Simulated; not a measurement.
# Sr3GeO5: Electrostatic potentials at the O nuclei

Cell: a Materials Project structure (computed, not necessarily an observed phase), taken as it stands.

Space group P4/ncc:1 (No. 130); a = 6.9626, c = 11.3418 Å.

| site | Wyckoff | site symmetry | x | y | z |
| --- | --- | --- | --- | --- | --- |
| Sr1 | 4c | 4.. | 0.0000 | 0.5000 | 0.9926 |
| Sr3 | 8f | ..2 | 0.1816 | 0.1816 | 0.2500 |
| Ge | 4b | -4.. | 0.0000 | 0.0000 | 0.0000 |
| O17 | 4c | 4.. | 0.0000 | 0.5000 | 0.2557 |
| O19 | 16g | 1 | 0.1397 | 0.1412 | 0.9026 |

One atom of each set is listed.

The numbers come from a DFT calculation (PBE, plane waves and PAW, scalar-relativistic, 420 eV cutoff, Γ-centred 3×3×2 k-points, Fermi–Dirac smearing 0.02 eV).

The potential at a nucleus is that of all electrons and the other nuclei. A higher potential binds the core electrons more strongly, so differences between sites of one element are the initial-state part of core-level shifts.

Task: Rank the O sites by the potential at the nucleus, lowest first, and give each against the lowest.
A. O17: 6 Sr at 2.55–2.98 Å
B. O19: 1 Ge at 1.77 Å; also 5 Sr at 2.46–2.94 Å

Result: A (0.00 V), B (1.99 V).

The run behind this (36 atoms in its input) took 72 s on one thread of Arm Neoverse V2. Command: `dft run input.yaml --threads 1 --pin off --max-ram 2560MiB --backend cpu --events-out ev --progress --plain --runs-dir out`. The host was shared, and the program was a development build.
